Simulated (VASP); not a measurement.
Runs of VASP 6.6.1 on W. The structure is cubic, space group Im-3m (No. 229). Conventional cell: a = 3.165 Å, b = 3.165 Å, c = 3.165 Å, α = 90.00°, β = 90.00°, γ = 90.00°. Around W (site symmetry m-3m) lie 8 W at 2.74 Å. 

| task | cell | gap on the mesh (eV) | pressure (GPa) |
| --- | --- | --- | --- |
| single point | a relaxed cell with its volume scaled by 0.91 | none | 35.1 |
| single point | a relaxed cell with its volume scaled by 1.09 | none | -21.9 |
| single point | a relaxed cell with its volume scaled by 0.97 | none | (b) |
| single point | a relaxed cell with its volume scaled by 1.06 | none | -15.8 |
| relaxation of cell and atoms | relaxed | none | -0.2 |
| single point | a relaxed cell with its volume scaled by 0.94 | none | 21.5 |
| single point | Im-3m, 16.17 Å³/atom | none | -0.2 |
| single point | a relaxed cell with its volume scaled by 1.03 | none | (a) |

Alike in all rows: level PBE; potentials or basis VASP PAW PBE potentials, release 64 (W_sv); no spin polarisation; k mesh 18 × 18 × 18; cutoff (eV) 520; smearing gaussian 0.1 eV.

Q: Estimate the missing entries.

A: (a) -8.6; (b) 9.8.

Caveats: so large a pressure means that the cell lies far from this level's equilibrium, or that cutoff or potentials fall short (some runs); the pressure on the cell as given is tens of GPa (some runs).

A k mesh can miss the band edges, and the runs leave out spin-orbit coupling on W.

A gap of «none» marks a metal or a gap under the smearing width.

Wall times: PBE single point (6 runs), 20 to 31 s each; PBE cell relaxation, 49 s. They ran on one MPI rank of AMD EPYC 9R14 (Zen 4). Launch command: `mpirun -np 1 vasp_std > vasp.out`. This isn't a like-for-like benchmark. The hosts were shared with other jobs.
